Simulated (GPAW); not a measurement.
GaN: equation of state with rSCAN

GaN:

```
CELL_PARAMETERS angstrom
0.00000 2.25350 2.25350
2.25350 0.00000 2.25350
2.25350 2.25350 0.00000
ATOMIC_POSITIONS crystal
Ga 0.00000 0.00000 0.00000
N 0.25000 0.25000 0.25000
```

The cell is a database's computed one.

| Item | Value |
| --- | --- |
| Program | GPAW 26.7.0 |
| Task | equation of state |
| Functional | rSCAN |
| Potentials or basis | GPAW PAW data sets (gpaw-data 1.2.1) |
| Cutoff | 800 eV |
| Basis | pw |
| k mesh | 10 × 10 × 10 |
| Occupations | fermi-dirac, width 0.05 eV |
| Spin | no spin polarisation |

```json
{"Equilibrium volume": "11.70 Å³/atom (rough: see the caveat)", "Bulk modulus": "214 GPa (rough)"}
```

Energy against volume, from the lowest point:
```
volume (Å³/atom)  energy (meV/atom)
          10.757              59.81
          10.986              33.00
          11.215              14.76
          11.444               4.02
          11.673               0.00
          11.902               2.19
          12.131               9.72
```

Wall time 5.4 min on 1 thread of Arm Neoverse V1, with other jobs on the host, peak memory 0.5 GiB.

Caveat: the data sets keep Ga 3d, Li 1s and Be 1s frozen, and some such compounds lay over 1.5 % in volume off other programs; the PAW data sets were made with another functional, which shifts forces and pressure a little.
